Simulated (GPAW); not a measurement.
# Cr (Im-3m) in GPAW: a series of runs

The runs below take Cr through equation of state, with vdW-DF2, PBEsol.

Program: GPAW 26.7.0. These are calculated values, not measurements. Logs are shortened: lines on timing, memory, paths and dates and some standing lists are left out, and cuts for length are marked. The log counts tension as positive stress, the text compression.

## 1. The structure

The structure is cubic, space group Im-3m (No. 229). Conventional cell: a = 2.969 Å, b = 2.969 Å, c = 2.969 Å, α = 90.00°, β = 90.00°, γ = 90.00°. Around Cr (site symmetry m-3m) lie 8 Cr at 2.57 Å.

## 2. Equation of state, vdW-DF2, collinear spin, ferromagnetic start

The input, run.py:

```python
import spglib
from ase import Atoms
from ase.eos import EquationOfState
from ase.io import Trajectory, read
from ase.units import GPa
from gpaw import GPAW, PW

atoms = read('Cr.cif')
cell, positions, numbers = spglib.find_primitive(
    (atoms.cell[:], atoms.get_scaled_positions(), atoms.numbers), symprec=1e-4)
atoms = Atoms(numbers, cell=cell, scaled_positions=positions, pbc=True)
atoms.set_initial_magnetic_moments([3.0])

traj = Trajectory('eos.traj', 'w')
volumes, energies = [], []
for x in [0.94, 0.96, 0.98, 1.0, 1.02, 1.04, 1.06]:
    a = atoms.copy()
    a.set_cell(atoms.cell * x**(1 / 3), scale_atoms=True)
    calc = GPAW(mode=PW(600),
                xc={'name': 'vdW-DF2', 'backend': 'libvdwxc'},
                kpts={'size': (10, 10, 10), 'gamma': True},
                occupations={'name': 'fermi-dirac', 'width': 0.05},
                nbands=11,
                convergence={'density': 1e-05, 'energy': 1e-05},
                maxiter=150,
                txt=f'eos-{x:.2f}.txt')
    a.calc = calc
    energies.append(a.get_potential_energy(force_consistent=True))
    volumes.append(a.get_volume())
    calc.write(f'eos-{x:.2f}.gpw')
    traj.write(a)
    print(f'{x:.2f} {volumes[-1]:10.4f} A^3 {energies[-1]:14.6f} eV', flush=True)

v0, e0, B = EquationOfState(volumes, energies, eos='birchmurnaghan').fit()
print(f'V0 = {v0:.4f} A^3, E0 = {e0:.6f} eV, B0 = {B / GPa:.2f} GPa')
```

The input, Cr.cif:

```cif
data_Cr
_cell_length_a 2.96889936
_cell_length_b 2.96889936
_cell_length_c 2.96889936
_cell_angle_alpha 90.00000000
_cell_angle_beta 90.00000000
_cell_angle_gamma 90.00000000
_space_group_name_H-M_alt 'Im-3m'
_space_group_name_Hall '-I 4 2 3'
_space_group_IT_number 229
loop_
_space_group_symop_operation_xyz
'x,y,z'
'-x,-y,-z'
'-y,x,z'
'y,-x,-z'
'-x,-y,z'
'x,y,-z'
'y,-x,z'
'-y,x,-z'
'x,-y,-z'
'-x,y,z'
'-y,-x,-z'
'y,x,z'
'-x,y,-z'
'x,-y,z'
'y,x,-z'
'-y,-x,z'
'z,x,y'
'-z,-x,-y'
'z,-y,x'
'-z,y,-x'
'z,-x,-y'
'-z,x,y'
'z,y,-x'
'-z,-y,x'
'-z,x,-y'
'z,-x,y'
'-z,-y,-x'
'z,y,x'
'-z,-x,y'
'z,x,-y'
'-z,y,x'
'z,-y,-x'
'y,z,x'
'-y,-z,-x'
'x,z,-y'
'-x,-z,y'
'-y,z,-x'
'y,-z,x'
'-x,z,y'
'x,-z,-y'
'-y,-z,x'
'y,z,-x'
'-x,-z,-y'
'x,z,y'
'y,-z,-x'
'-y,z,x'
'x,-z,y'
'-x,z,-y'
'x+1/2,y+1/2,z+1/2'
'-x+1/2,-y+1/2,-z+1/2'
'-y+1/2,x+1/2,z+1/2'
'y+1/2,-x+1/2,-z+1/2'
'-x+1/2,-y+1/2,z+1/2'
'x+1/2,y+1/2,-z+1/2'
'y+1/2,-x+1/2,z+1/2'
'-y+1/2,x+1/2,-z+1/2'
'x+1/2,-y+1/2,-z+1/2'
'-x+1/2,y+1/2,z+1/2'
'-y+1/2,-x+1/2,-z+1/2'
'y+1/2,x+1/2,z+1/2'
'-x+1/2,y+1/2,-z+1/2'
'x+1/2,-y+1/2,z+1/2'
'y+1/2,x+1/2,-z+1/2'
'-y+1/2,-x+1/2,z+1/2'
'z+1/2,x+1/2,y+1/2'
'-z+1/2,-x+1/2,-y+1/2'
'z+1/2,-y+1/2,x+1/2'
'-z+1/2,y+1/2,-x+1/2'
'z+1/2,-x+1/2,-y+1/2'
'-z+1/2,x+1/2,y+1/2'
'z+1/2,y+1/2,-x+1/2'
'-z+1/2,-y+1/2,x+1/2'
'-z+1/2,x+1/2,-y+1/2'
'z+1/2,-x+1/2,y+1/2'
'-z+1/2,-y+1/2,-x+1/2'
'z+1/2,y+1/2,x+1/2'
'-z+1/2,-x+1/2,y+1/2'
'z+1/2,x+1/2,-y+1/2'
'-z+1/2,y+1/2,x+1/2'
'z+1/2,-y+1/2,-x+1/2'
'y+1/2,z+1/2,x+1/2'
'-y+1/2,-z+1/2,-x+1/2'
'x+1/2,z+1/2,-y+1/2'
'-x+1/2,-z+1/2,y+1/2'
'-y+1/2,z+1/2,-x+1/2'
'y+1/2,-z+1/2,x+1/2'
'-x+1/2,z+1/2,y+1/2'
'x+1/2,-z+1/2,-y+1/2'
'-y+1/2,-z+1/2,x+1/2'
'y+1/2,z+1/2,-x+1/2'
'-x+1/2,-z+1/2,-y+1/2'
'x+1/2,z+1/2,y+1/2'
'y+1/2,-z+1/2,-x+1/2'
'-y+1/2,z+1/2,x+1/2'
'x+1/2,-z+1/2,y+1/2'
'-x+1/2,z+1/2,-y+1/2'
loop_
_atom_site_label
_atom_site_type_symbol
_atom_site_symmetry_multiplicity
_atom_site_Wyckoff_symbol
_atom_site_fract_x
_atom_site_fract_y
_atom_site_fract_z
_atom_site_occupancy
Cr1 Cr 2 a 0.0000000000 0.0000000000 0.0000000000 1
```

Potentials or basis: GPAW PAW data sets (gpaw-data 1.2.1), pw.

Started as:

```console
$ OMP_NUM_THREADS=1 python run.py
```

The program printed:

```text
__  _  _
 | _ |_)|_||  |
 |__||  | ||/\| - 26.7.0

Input parameters:
  mode=PW(ecut=600.0),
  convergence={'density': 1e-05, 'energy': 1e-05},
  kpts=MonkhorstPack(size=(10, 10, 10), gamma=True),
  maxiter=150,
  nbands=11,
  occupations=Occupations(name='fermi-dirac', width=0.05),
  xc=XC(name='vdW-DF2', backend='libvdwxc')

Diagonalizing LCAO Hamiltonian
Converting LCAO to pw mode

       Cr

Atoms  # Å, Bohr magnetons
|   | symbol |        x |        y |        z |    initial magnetic moments |
|---|--------|----------|----------|----------|-----------------------------|
| 0 |     Cr | 0.000000 | 0.000000 | 0.000000 | ( 0.0000,  0.0000,  3.0000) |

Unit cell  # Å
| periodic |         x |         y |         z |  lengths |     angles |
|----------|-----------|-----------|-----------|----------|------------|
|      yes | -1.464387 |  1.464387 |  1.464387 | 2.536393 | 109.471221 |
|      yes |  1.464387 | -1.464387 |  1.464387 | 2.536393 | 109.471221 |
|      yes |  1.464387 |  1.464387 | -1.464387 | 2.536393 | 109.471221 |

Number of symmetries: 48
Symmetry operations  # r_c * U_cc + t_c -> r_c
|    | kind |            matrix            |
|----|------|------------------------------|
|  0 |  σ   |  1, 1, 1,  0, 0,-1,  0,-1, 0 |
|  1 |  C4  |  1, 1, 1,  0, 0,-1, -1, 0, 0 |
|  2 |  C2  |  1, 1, 1,  0,-1, 0,  0, 0,-1 |
|  3 |  S6  |  1, 1, 1,  0,-1, 0, -1, 0, 0 |
|  4 |  S6  |  1, 1, 1, -1, 0, 0,  0, 0,-1 |
|  5 |  C4  |  1, 1, 1, -1, 0, 0,  0,-1, 0 |
|  6 |  E   |  1, 0, 0,  0, 1, 0,  0, 0, 1 |
|  7 |  σ   |  1, 0, 0,  0, 1, 0, -1,-1,-1 |
|  8 |  σ   |  1, 0, 0,  0, 0, 1,  0, 1, 0 |
|  9 |  C3  |  1, 0, 0,  0, 0, 1, -1,-1,-1 |
| 10 |  C3  |  1, 0, 0, -1,-1,-1,  0, 1, 0 |
| 11 |  σ   |  1, 0, 0, -1,-1,-1,  0, 0, 1 |
| 12 |  σ   |  0, 1, 0,  1, 0, 0,  0, 0, 1 |
| 13 |  C2  |  0, 1, 0,  1, 0, 0, -1,-1,-1 |
| 14 |  C3  |  0, 1, 0,  0, 0, 1,  1, 0, 0 |
| 15 |  S4  |  0, 1, 0,  0, 0, 1, -1,-1,-1 |
| 16 |  S4  |  0, 1, 0, -1,-1,-1,  1, 0, 0 |
| 17 |  C3  |  0, 1, 0, -1,-1,-1,  0, 0, 1 |
| 18 |  C3  |  0, 0, 1,  1, 0, 0,  0, 1, 0 |
| 19 |  S4  |  0, 0, 1,  1, 0, 0, -1,-1,-1 |
| 20 |  σ   |  0, 0, 1,  0, 1, 0,  1, 0, 0 |
| 21 |  C3  |  0, 0, 1,  0, 1, 0, -1,-1,-1 |
| 22 |  C2  |  0, 0, 1, -1,-1,-1,  1, 0, 0 |
| 23 |  S4  |  0, 0, 1, -1,-1,-1,  0, 1, 0 |
| 24 |  C4  |  0, 0,-1,  1, 1, 1,  0,-1, 0 |
| 25 |  σ   |  0, 0,-1,  1, 1, 1, -1, 0, 0 |
| 26 |  S6  |  0, 0,-1,  0,-1, 0,  1, 1, 1 |
| 27 |  C2  |  0, 0,-1,  0,-1, 0, -1, 0, 0 |
| 28 |  C4  |  0, 0,-1, -1, 0, 0,  1, 1, 1 |
| 29 |  S6  |  0, 0,-1, -1, 0, 0,  0,-1, 0 |
| 30 |  S6  |  0,-1, 0,  1, 1, 1,  0, 0,-1 |
| 31 |  C4  |  0,-1, 0,  1, 1, 1, -1, 0, 0 |
| 32 |  C4  |  0,-1, 0,  0, 0,-1,  1, 1, 1 |
| 33 |  S6  |  0,-1, 0,  0, 0,-1, -1, 0, 0 |
| 34 |  σ   |  0,-1, 0, -1, 0, 0,  1, 1, 1 |
| 35 |  C2  |  0,-1, 0, -1, 0, 0,  0, 0,-1 |
| 36 |  C2  | -1, 0, 0,  1, 1, 1,  0, 0,-1 |
| 37 |  S6  | -1, 0, 0,  1, 1, 1,  0,-1, 0 |
| 38 |  S6  | -1, 0, 0,  0, 0,-1,  1, 1, 1 |
| 39 |  C2  | -1, 0, 0,  0, 0,-1,  0,-1, 0 |
| 40 |  C2  | -1, 0, 0,  0,-1, 0,  1, 1, 1 |
| 41 |  i   | -1, 0, 0,  0,-1, 0,  0, 0,-1 |
| 42 |  S4  | -1,-1,-1,  1, 0, 0,  0, 1, 0 |
| 43 |  C3  | -1,-1,-1,  1, 0, 0,  0, 0, 1 |
| 44 |  C3  | -1,-1,-1,  0, 1, 0,  1, 0, 0 |
| 45 |  σ   | -1,-1,-1,  0, 1, 0,  0, 0, 1 |
| 46 |  S4  | -1,-1,-1,  0, 0, 1,  1, 0, 0 |
| 47 |  C2  | -1,-1,-1,  0, 0, 1,  0, 1, 0 |

BZ-sampling:
  Number of BZ points: 1000
  Number of IBZ points: 47

  Monkhorst-Pack size: [10, 10, 10]
  Monkhorst-Pack shift: [0.05, 0.05, 0.05]

K-points  # in reciprocal-cell coordinates
|     |                                coordinates |     weight |
|-----|--------------------------------------------|------------|
|   0 | (  0.00000000,   0.00000000,   0.00000000) | 0.00100000 |
|   1 | (  0.10000000,   0.00000000,   0.00000000) | 0.01200000 |
|   2 | (  0.10000000,   0.10000000,  -0.10000000) | 0.00600000 |
|   3 | (  0.20000000,   0.00000000,  -0.10000000) | 0.02400000 |
|   4 | (  0.20000000,   0.00000000,   0.00000000) | 0.01200000 |
|   5 | (  0.20000000,   0.10000000,  -0.10000000) | 0.02400000 |
|   6 | (  0.20000000,   0.20000000,  -0.20000000) | 0.00600000 |
|   7 | (  0.30000000,  -0.10000000,  -0.10000000) | 0.00800000 |
|   8 | (  0.30000000,   0.00000000,  -0.10000000) | 0.04800000 |
|   9 | (  0.30000000,   0.00000000,   0.00000000) | 0.01200000 |
| ... |                                            |            |
|  46 | (  0.50000000,   0.50000000,   0.50000000) | 0.00100000 |

Plane wave coefficients: 430
Cutoff: 600.0 eV

Spin-components: 2 (collinear spins)
Bands:           11
Projectors:      6
Spin-degeneracy: 1
Datatype:        complex128

Parallelization:
  kpt:    1
  domain: 1
  band:   1

Density:
  Valence electrons: 6.0
  Components: 2
  Grid points: [15 15 15]
  Charge: 0.0  # |e|

Potential:
  Grid points: [15 15 15]

species:
  Cr:
    name:    Chromium
    Z:       24.0
    valence: 6
    core:    18
    charge:  0.0  # [|e|]
    compensation charges:
      type: gauss
      rc: 0.35  # [Å]
      lmax: 2
    cutoffs:
      filter: 2.14  # [Å]
      core: 3.04  # [Å]
    projectors
    | kind |    occ | energy [eV] | rcut [Å] |
    |------|--------|-------------|----------|
    |   4s |  1.000 |      -4.007 |    1.164 |
    |   4p |  0.000 |      -0.989 |    1.217 |
    |   3d |  5.000 |      -2.913 |    1.111 |
    |    s |        |      23.205 |    1.164 |
    |    p |        |      26.223 |    1.217 |
    |    d |        |      24.299 |    1.111 |

    Using partial waves for Cr as LCAO basis

Reference energy: -28582.377450  # eV

eigensolver:
  PPCG
  Converge bands: occupied
  niter=2

density mixing:
  MSR1-Mixer
  Pratt-step length: 0.05
  Maximum mixing coefficient: 0.75
  Old densities: 10
  SVD Regularization: 0.005
  Good broyden scale: 1.0
  Trust region scale: 1.0
  Backstep threshold: 4.0
  History deletion threshold: 6.0
  Fourier metric: weight=20.0, sigma=0.015

occupation numbers:
  Fermi-Dirac:
    width: 0.0500  # eV

poisson solver:
  ecut: 4800.0  # eV

xc functional:
  name: vdW-DF2 with libvdwxc
  Mode: serial
  Semilocal: GGA_X_RPW86+LDA_C_PW with 2 nearest neighbor stencil
  Local blocksize: 30 x 30 x 30
  PAW datasets: PBE

convergence criteria:
- Maximum integral of absolute [dens]ity change: 1e-05 electrons / valence electron
- Maximum [total energy] change in last 3 cyles: 1e-05 eV / valence electron
- Maximum integral of absolute [eigenst]ate change: 4e-08 eV^2 / valence electron
maximum number of iterations: 150

SCF iterations
|iter     | |      energy | eigst |  dens |  magmom |
|---------|-|-------------|-------|-------|---------|
|iter:   1| |  -56.647976 | -0.19 |       |  +2.9978|
|iter:   2| |  -56.700337 | -1.44 | -0.46 |  +2.9057|
|iter:   3| |  -57.399953 | -1.62 | -0.47 |  +1.1403|
|iter:   4| |  -57.496595 | -2.14 | -0.80 |  -0.4922|
|iter:   5| |  -57.510778 | -2.10 | -1.15 |  -0.0055|
|iter:   6| |  -57.507892 | -3.33 | -1.67 |  +0.0854|
|iter:   7| |  -57.507331 | -3.81 | -1.84 |  +0.0012|
|iter:   8| |  -57.507455 | -4.85 | -2.46 |  -0.0008|
|iter:   9| |  -57.507540 | -4.64 | -2.69 |  +0.0006|
|iter:  10| |  -57.507541 | -6.57 | -3.76 |  +0.0004|
|iter:  11| |  -57.507541c| -7.04 | -4.10 |  +0.0000|
|iter:  12| |  -57.507541c| -7.70c| -4.90 |  +0.0000|
|iter:  13| |  -57.507541c| -8.29c| -5.76c|  -0.0000|

Converged in 13 steps
Energy contributions relative to reference atoms: (reference = -28582.377450)

Energy contributions:
  Kinetic:         -13.038839
  Coulomb:           7.032008
  Zero:              0.148361
  External:          0.000000
  Xc:              -51.643841
  Entropy:          -0.010461
  Spinorbit:         0.000000
  ----------------------------
  Free energy:     -57.512772
  Extrapolated:    -57.507541

dipole moment: (-3.585110, -3.585110, -3.585110)  # |e|*Ang

Total magnetic moment: (0.000000, 0.000000, -0.000004)

Local magnetic moments
|        x |        y |         z |
|----------|----------|-----------|
| 0.000000 | 0.000000 | -0.000000 |  # Cr   0

Fermi level: 10.198
Eigenvalues  # (at kpt = [0.000, 0.000, 0.000])
| band index |      eig [eV] | occ [0-1] |      eig [eV] | occ [0-1] |
|------------|---------------|-----------|---------------|-----------|
|          0 |         2.925 |     1.000 |         2.925 |     1.000 |
|          1 |         9.305 |     1.000 |         9.305 |     1.000 |
|          2 |         9.305 |     1.000 |         9.305 |     1.000 |
|          3 |         9.305 |     1.000 |         9.305 |     1.000 |
|          4 |        11.178 |     0.000 |        11.178 |     0.000 |
|          5 |        11.178 |     0.000 |        11.178 |     0.000 |
|          6 |        21.052 |     0.000 |        21.052 |     0.000 |
|          7 |        21.052 |     0.000 |        21.052 |     0.000 |
|          8 |        21.052 |     0.000 |        21.052 |     0.000 |
|          9 |        30.567 |     0.000 |        30.567 |     0.000 |
|         10 |        32.815 |     0.000 |        32.815 |     0.000 |

No gap
No difference between direct/indirect transitions
# Writing to eos-0.96.gpw (mode='')
```

Wall time 74 s (1 thread of Intel Xeon Platinum 8488C (Sapphire Rapids), shared host); peak memory 0.23 GiB.

What came out:

* Equilibrium volume: 12.29 Å³/atom (rough: see the caveat)
* Bulk modulus: 212 GPa (rough)

Energy against volume, from the lowest point:
| volume (Å³/atom) | energy (meV/atom) |
| --- | --- |
| 12.299 | 0.00 |
| 12.561 | 3.71 |
| 12.823 | 14.00 |
| 13.084 | 30.02 |
| 13.346 | 51.34 |
| 13.608 | 77.30 |
| 13.870 | 107.26 |

Caveat: the minimum lies near or beyond the end of the volumes run; the PAW data sets were made with another functional, which shifts forces and pressure a little.

[end of part 1 of 2]
